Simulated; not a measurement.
**LiTiS2, settings compared**

input.yaml:

```yaml
crystal:
  lattice:
    - [3.42371, 0.0, 0.0]
    - [-1.711855, 2.965022, 0.0]
    - [0.0, 0.0, 5.725339]
  atoms:
    - { symbol: Ti, position: [0.0, 0.0, 0.0] }
    - { symbol: S, position: [0.3333, 0.6667, 0.25] }
    - { symbol: S, position: [0.6667, 0.3333, 0.75] }
    - { symbol: Li, position: [0.0, 0.0, 0.5] }
  symmetry: { tolerance: 0.0003 }
kpoints:
  mp_grid: { grid: [6, 6, 3], shift: [0, 0, 0] }
magnetization:
  spin_polarized: false
scf:
  occupations: { method: cold, width: 0.1428 }
hamiltonian:
  pseudopotentials: { kind: paw }
  xc: pbe
basis:
  ecutwfc: 420
output:
  forces: true
  stress: true
  eigenvalues: true
```

The command:

```bash
dft run input.yaml --threads 1 --pin off --max-ram 2560MiB --backend cpu --events-out ev --progress --plain --runs-dir out
```

Origin of the cell: a database entry, scaled a little.

Output of this run (shortened):

```
SCF iter   1: F=—  HF=-4514.081780 eV  Δρ=1.73e-3  dr2=2.06e-3
SCF iter   2: F=—  HF=-4514.080595 eV  S|Δr|=    0.00e0  Δρ=1.03e-3  dr2=8.40e-4
SCF iter   3: F=—  HF=-4514.080702 eV  S|Δr|=    0.00e0  Δρ=1.13e-4  dr2=6.54e-6
SCF iter   4: F=—  HF=-4514.080737 eV  S|Δr|=    0.00e0  Δρ=3.93e-5  dr2=1.91e-6
SCF iter   5: F=—  HF=-4514.080737 eV  S|Δr|=    0.00e0  Δρ=1.01e-5  dr2=2.25e-7
SCF iter   6: F=-4514.080737 eV  HF=-4514.080737 eV  S|Δr|=    0.00e0  Δρ=3.08e-6  dr2=7.29e-9
SCF 1 converged in 6 iterations: F = -4514.080737 eV  dr2 = 7.29e-9
SCF converged after 6 iterations
Stability not checked: this state was not tested for a lower state beside it, because cold or Methfessel-Paxton smearing, or corrected tetrahedra, fill the levels in a way that the test cannot read (fill_not_monotonic; […]
Free energy (F): -4514.080737 eV
Harris-Foulkes:  -4514.080737 eV  (|F-HF|=2.08e-9)
Internal energy: -4514.074131 eV  (E = F + TS)
E sigma→0 (E₀):  -4514.078535 eV
Entropy (-TS):   -0.006606 eV (-1.652 meV/atom)
Fermi energy:    10.035074 eV
--- Per-component energies (eV) ---
  E_band       = -243.880106
  E_kinetic    = 515.026578
  E_local      = -1425.982182  (includes V_loc(G=0)·N_el)
  E_nonlocal   = 30.931727
  E_hartree    = 572.607066
  E_xc         = -306.495566
  E_vxc        = -316.178457  (∫ρ·V_xc dr)
  E_paw        = -2269.046000  (= ΣΔE_a)
  E_vpaw       = -192.892517  (= ΣTr[D̂ρ^β])
  E_aug_tail   = 0.000139  (compensation charges beyond the density's cutoff)
  E_ewald      = -1631.115893
  E_smearing   = -0.006606  (= −TS)
  Σ components = -4514.080737   (vs F -4514.080737, Δ=0.00e0)
--- Forces (eV/Å), atoms counted from 1 ---
  atom   1  Ti     0.000000     0.000000     0.000000
  atom   2  S      0.000000    -0.000000    -0.007908
  atom   3  S      0.000000     0.000000     0.007908
  atom   4  Li     0.000000     0.000000     0.000000
  max |Σ_I F_I| component: 0.0 eV/Å
--- Stress (GPa, compression-positive) ---
        4.247874       0.000000       0.000000
        0.000000       4.247874      -0.000000
        0.000000      -0.000000      11.952281
  P = ⅓ Tr σ = 6.8160 GPa (68.160 kbar)
```

The same input was run again with these changes:

1. `scf.mixing.algorithm` default → broyden; `scf.mixing.beta` default → 0.7
2. `scf.eigensolver.kind` default → davidson; `basis.precision` default → f64; `hamiltonian.pseudopotentials` { kind: paw } → { kind: nc, accuracy: standard }
3. `scf.occupations.method` cold → methfessel_paxton; `scf.occupations.width` 0.1428 → 0.1
4. `scf.mixing` default → { algorithm: anderson, beta: 0.001, ndim: 1 }; `scf.max_iter` default → 75

```
 run                end  SCF iterations  P (GPa)  max force component (eV/Å)  moment (μB)  ΔE(σ→0) (meV/atom)
base          converged               6     6.82                       0.008            –                   0
   1          converged               7     6.82                       0.008            –                0.00
   2          converged               9     4.27                       0.167            –                   –
   3          converged               6     6.80                       0.005            –               -0.27
   4  SCF not converged              75        –                           –            –                   –
```

Energies are compared only where functional, datasets, charge and starting cell are the same.

Caveats of the base run: no moments, though an odd count or open d shells may carry them; the k mesh is coarse if the cell is a metal.

Run 2: the cutoff lies below the datasets' advice.

The base run took 1.3 s on 1 thread of Arm Neoverse V1 (shared host), peak memory 0.31 GiB, from the program's own first density.
